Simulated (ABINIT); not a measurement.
The system is ZrO2.

```
Zr O
1.0
     0.00000    2.54507    2.54507
     2.54507    0.00000    2.54507
     2.54507    2.54507    0.00000
Zr O
1 2
Direct
  0.00000 0.00000 0.00000
  0.75000 0.75000 0.75000
  0.25000 0.25000 0.25000
```

Measurements of this composition are mostly on another form, of space group No. 14.

Base run:

- Program: ABINIT 10.8.3 (patched build)
- Functional: BP86
- Potentials or basis: JTH PAW PBE v2.0
- Cutoff: 626 eV
- k mesh: 9 × 9 × 9
- Occupations: fermi-dirac, width 0.05 eV
- Spin: no spin polarisation

Its results: band gap on the k mesh 3.40 eV, indirect (least direct gap 3.88 eV); pressure 3.3 GPa.

Q: The run is repeated on the same cell with these changes: functional from BP86 to revPBE. What comes out?

A: Band gap on the k mesh 3.44 eV, indirect (least direct gap 3.92 eV); pressure 6.4 GPa.

Caveats: the PAW data sets were made with another functional, which shifts forces and pressure a little.

A k mesh can miss the band edges.

Wall time of the runs with 3 atoms in the input: BP86 band structure, 60 s; revPBE band structure, 63 s. They ran on one thread of Arm Neoverse V1. Launch command: `abinit run.abi > log 2>&1`. Each time covers all that its run computed. The hosts were shared with other jobs.
